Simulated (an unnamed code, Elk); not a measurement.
# SnIr: Kohn–Sham core eigenvalues

```
Sn Ir
1.0
     3.98000    0.00000    0.00000
    -1.99000    3.44678    0.00000
     0.00000    0.00000    5.63000
Sn Ir
2 2
Direct
  0.33333 0.66667 0.25000
  0.66667 0.33333 0.75000
  0.00000 0.00000 0.00000
  0.00000 0.00000 0.50000
```

Atoms are numbered in the order listed.

The geometry is COD entry 1538816, unchecked; take it as a test cell. It differs from other determinations.

Level of theory: DFT, PBE, all-electron APW+lo, Dirac cores, scalar-relativistic bands in Elk 11.2.3 with local patches.

Numerical set-up: a Γ-centred 10×10×6 k mesh, Fermi–Dirac smearing of 0.0816 eV, R·Kmax = 8 on the mean sphere radius, lmax = 10, no spin polarisation; the unnamed code's LAPW agrees with Elk's plain run of this crystal in finding no gap (where the two part, Elk's levels and gaps are left out).

Levels are Kohn–Sham eigenvalues in eV below the Fermi level. Cores are solved by the Dirac equation on point nuclei, without Breit or QED terms; the bands are scalar-relativistic. These are initial-state values: measured binding energies are usually larger (except deep s levels of the heaviest atoms), while splittings and shifts carry over better.

Sn1 (sphere radius 2.26 bohr, 47.32 e inside): 1s 28991.0, 2s 4371.4, 2p1/2 4082.8, 2p3/2 3852.2, 3s 839.73, 3p1/2 722.54, 3p3/2 680.42, 3d3/2 473.38, 3d5/2 464.69, 4s 129.02
Ir3 (sphere radius 2.43 bohr, 75.30 e inside): 1s 76016.2, 2s 13282.8, 2p1/2 12722.0, 2p3/2 11094.2, 3s 3101.9, 3p1/2 2851.0, 3p3/2 2494.5, 3d3/2 2076.5, 3d5/2 1999.45, 4s 656.82, 4p1/2 551.02, 4p3/2 466.71, 4d3/2 293.48, 4d5/2 277.83, 5s 91.43

Q: What are the spin–orbit splittings of the core shells of Ir3?

A: 2p 1627.8 eV, 3p 356.5 eV, 3d 77.0 eV, 4p 84.3 eV, 4d 15.7 eV.

Wall-clock, with 4 atoms in the input: unnamed code, 2.8 min, on one thread (processor not recorded). Time covers all that its run computed. The unnamed code was a development build.
